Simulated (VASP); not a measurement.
# Equation of state: compounds in the wurtzite structure

PBE, VASP 6.6.1. Volumes (times the given one): 0.91, 0.94, 0.97, 1, 1.03, 1.06, 1.09.

| System | Equilibrium volume (Å³/atom) | Bulk modulus (GPa) | Pressure derivative of the modulus | Volume at zero printed pressure (Å³/atom) |
|---|---|---|---|---|
| AlN | 10.638 | 194.4 | 3.9 | 10.635 |
| GaN | 11.773 | 170.3 | 4.4 | 11.768 |
| SiC | 10.523 | 213.0 | 3.9 | 10.519 |
| CdS | 26.191 | 53.1 | 4.6 | 26.187 |
| MgTe | 34.559 | 34.0 | 4.1 | 34.326 |

Limits: Every volume keeps the cell's shape and the atoms' fractional positions, so the modulus is that of a clamped cell, stiffer than the relaxed one, above all in layered crystals.

## Input for AlN

INCAR:
```
GGA = PE
ISMEAR = 0
SIGMA = 0.03
LWAVE = F
LCHARG = F
ISIF = 2
NSW = 0
PREC = Accurate
LASPH = T
LREAL = F
ALGO = Normal
EDIFF = 1E-7
NELM = 120
GGA_COMPAT = F
ENCUT = 840
EFERMI = MIDGAP
```

KPOINTS:
```
Automatic mesh
0
Gamma
  13 13 7
  0 0 0
```

POSCAR.step1:
```
AlN
1.0
    3.0166592133      0.0000000000      0.0000000000
   -1.5083296066      2.6125035133      0.0000000000
    0.0000000000      0.0000000000      4.8268485517
Al N
2 2
Direct
    0.6666666667      0.3333333333      0.5000000000
    0.3333333333      0.6666666667      0.0000000000
    0.6666666667      0.3333333333      0.8800000000
    0.3333333333      0.6666666667      0.3800000000
```

POSCAR.step2:
```
AlN
1.0
    3.0494515564      0.0000000000      0.0000000000
   -1.5247257782      2.6409025155      0.0000000000
    0.0000000000      0.0000000000      4.8793184075
Al N
2 2
Direct
    0.6666666667      0.3333333333      0.5000000000
    0.3333333333      0.6666666667      0.0000000000
    0.6666666667      0.3333333333      0.8800000000
    0.3333333333      0.6666666667      0.3800000000
```

POSCAR.step3:
```
AlN
1.0
    3.0815534056      0.0000000000      0.0000000000
   -1.5407767028      2.6687035324      0.0000000000
    0.0000000000      0.0000000000      4.9306834286
Al N
2 2
Direct
    0.6666666667      0.3333333333      0.5000000000
    0.3333333333      0.6666666667      0.0000000000
    0.6666666667      0.3333333333      0.8800000000
    0.3333333333      0.6666666667      0.3800000000
```

POSCAR.step4:
```
AlN
1.0
    3.1130000000      0.0000000000      0.0000000000
   -1.5565000000      2.6959370820      0.0000000000
    0.0000000000      0.0000000000      4.9810000000
Al N
2 2
Direct
    0.6666666667      0.3333333333      0.5000000000
    0.3333333333      0.6666666667      0.0000000000
    0.6666666667      0.3333333333      0.8800000000
    0.3333333333      0.6666666667      0.3800000000
```

POSCAR.step5:
```
AlN
1.0
    3.1438237868      0.0000000000      0.0000000000
   -1.5719118934      2.7226312644      0.0000000000
    0.0000000000      0.0000000000      5.0303200392
Al N
2 2
Direct
    0.6666666667      0.3333333333      0.5000000000
    0.3333333333      0.6666666667      0.0000000000
    0.6666666667      0.3333333333      0.8800000000
    0.3333333333      0.6666666667      0.3800000000
```

POSCAR.step6:
```
AlN
1.0
    3.1740547162      0.0000000000      0.0000000000
   -1.5870273581      2.7488120173      0.0000000000
    0.0000000000      0.0000000000      5.0786914685
Al N
2 2
Direct
    0.6666666667      0.3333333333      0.5000000000
    0.3333333333      0.6666666667      0.0000000000
    0.6666666667      0.3333333333      0.8800000000
    0.3333333333      0.6666666667      0.3800000000
```

POSCAR.step7:
```
AlN
1.0
    3.2037204984      0.0000000000      0.0000000000
   -1.6018602492      2.7745033383      0.0000000000
    0.0000000000      0.0000000000      5.1261586260
Al N
2 2
Direct
    0.6666666667      0.3333333333      0.5000000000
    0.3333333333      0.6666666667      0.0000000000
    0.6666666667      0.3333333333      0.8800000000
    0.3333333333      0.6666666667      0.3800000000
```

Commands (each step's output is kept before the next begins):
```
cat potpaw_PBE.64/Al/POTCAR potpaw_PBE.64/N/POTCAR > POTCAR
cp POSCAR.step1 POSCAR
mpirun -np 1 vasp_std > vasp.out
cp POSCAR.step2 POSCAR
mpirun -np 1 vasp_std > vasp.out
cp POSCAR.step3 POSCAR
mpirun -np 1 vasp_std > vasp.out
cp POSCAR.step4 POSCAR
mpirun -np 1 vasp_std > vasp.out
cp POSCAR.step5 POSCAR
mpirun -np 1 vasp_std > vasp.out
cp POSCAR.step6 POSCAR
mpirun -np 1 vasp_std > vasp.out
cp POSCAR.step7 POSCAR
mpirun -np 1 vasp_std > vasp.out
```

Time and hardware: 5 timed runs behind this (PBE equation of state; inputs of 4 atoms) took 98 s to 17 min of wall time each (median 7.5 min), on 1 to 2 MPI ranks of various AMD EPYC and Intel Xeon processors. The hosts were shared with other jobs.
